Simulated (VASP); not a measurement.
Wanted: the native input for a VASP 6.6.1 run.

| Property | Result |
| --- | --- |
| Task | single point |
| Functional | r2SCAN |
| Potentials or basis | VASP PAW PBE potentials, release 64 (O, Br, Gd, Bi_d) |
| Cutoff | 520 eV |
| k mesh | 5 × 5 × 2 |
| Occupations | fermi-dirac, width 0.1 eV |
| Spin | collinear spin, typed start |
| Starting moments | [0.0, 0.0, 0.0, 0.0, 0.0, 7.0, 0.0, 0.0] μB |
| Fixed moment | 7 μB |
| Dipole correction | no |
| Further INCAR settings | ALGO = Normal; EDIFF = 1e-06; NBANDS = 54 |

GdBi2BrO4:

```
O Br Gd Bi
1.0
     3.89580    0.00000    0.00000
     0.00000    3.89580    0.00000
     0.00000    0.00000    9.17200
O Br Gd Bi
4 1 1 2
Direct
  0.50000 0.00000 0.84700
  0.00000 0.50000 0.84700
  0.50000 0.00000 0.15300
  0.00000 0.50000 0.15300
  0.00000 0.00000 0.50000
  0.00000 0.00000 0.00000
  0.50000 0.50000 0.72650
  0.50000 0.50000 0.27350
```

One way to write it, as run:

POSCAR

```
GdBi2BrO4
1.0
    3.8958000000      0.0000000000      0.0000000000
    0.0000000000      3.8958000000      0.0000000000
    0.0000000000      0.0000000000      9.1720000000
O Br Gd Bi
4 1 1 2
Direct
    0.5000000000      0.0000000000      0.8470000000
    0.0000000000      0.5000000000      0.8470000000
    0.5000000000      0.0000000000      0.1530000000
    0.0000000000      0.5000000000      0.1530000000
    0.0000000000      0.0000000000      0.5000000000
    0.0000000000      0.0000000000      0.0000000000
    0.5000000000      0.5000000000      0.7265000000
    0.5000000000      0.5000000000      0.2735000000
```

INCAR.step1

```
PREC     = Accurate       # precision mode
ENCUT    = 520            # plane-wave cutoff, eV
ISMEAR   = -1             # smearing method
SIGMA    = 0.1            # smearing width, eV
LREAL    = False          # projectors in reciprocal space
LASPH    = True           # aspherical terms in the spheres
NELM     = 150            # most SCF steps
ISPIN    = 2              # spin polarisation
MAGMOM   = 0 0 0 0 0 7 0 0 # initial moments
NUPDOWN  = 7.0            # fixed moment
LMAXMIX  = 6              # l up to which the mixer works
NBANDS   = 54             # bands
GGA      = PE             # functional
ALGO     = Normal         # electronic algorithm
EDIFF    = 1E-4           # SCF threshold, eV
LWAVE    = True           # write WAVECAR
LCHARG   = False          # write CHGCAR
```

INCAR.step2

```
PREC     = Accurate       # precision mode
ENCUT    = 520            # plane-wave cutoff, eV
EDIFF    = 1E-6           # SCF threshold, eV
ISMEAR   = -1             # smearing method
SIGMA    = 0.1            # smearing width, eV
LREAL    = False          # projectors in reciprocal space
LASPH    = True           # aspherical terms in the spheres
NELM     = 150            # most SCF steps
ALGO     = Normal         # electronic algorithm
ISIF     = 2              # what is computed and relaxed
LWAVE    = False          # write WAVECAR
LCHARG   = True           # write CHGCAR
ISPIN    = 2              # spin polarisation
MAGMOM   = 0 0 0 0 0 7 0 0 # initial moments
LORBIT   = 11             # projections on sites
NUPDOWN  = 7.0            # fixed moment
LMAXMIX  = 6              # l up to which the mixer works
METAGGA  = R2SCAN         # meta-GGA
LMIXTAU  = True         
LELF     = True           # ELF
LVHAR    = True         
NBANDS   = 54             # bands
ISTART   = 1
```

KPOINTS

```
Automatic mesh
0
Gamma
  5 5 2
```

Potentials or basis: VASP PAW PBE potentials, release 64 (O, Br, Gd, Bi_d).

The run is started by

```bash
$ cat potpaw_PBE.64/O/POTCAR potpaw_PBE.64/Br/POTCAR potpaw_PBE.64/Gd/POTCAR potpaw_PBE.64/Bi_d/POTCAR > POTCAR
$ cp INCAR.step1 INCAR
$ mpirun -np 1 vasp_std > vasp.out
$ cp INCAR.step2 INCAR
$ mpirun -np 1 vasp_std > vasp.out
```

Results of the run:

| Quantity | Value |
| --- | --- |
| Pressure | 1.0 GPa |
| Largest force | 0.170 eV/Å |
| Net moment | 7.00 μB per cell |
| Site moments | O -0.01; Br +0.00; Gd +6.75; Bi +0.00 μB |
| Valence electrons inside the program's atomic spheres | O 5.05; Br 4.92; Gd 15.14; Bi 12.52 |

Caveat: the PAW data sets were made with another functional, which shifts forces and pressure a little; the total moment is fixed, so each spin has its own Fermi level; a cell with one magnetic atom can't hold antiferromagnetic order, which such compounds often take.

Run time: 31 min on 1 thread of AMD EPYC 7R13 Processor (Zen 3), with other jobs on the host, peak memory 0.39 GiB.
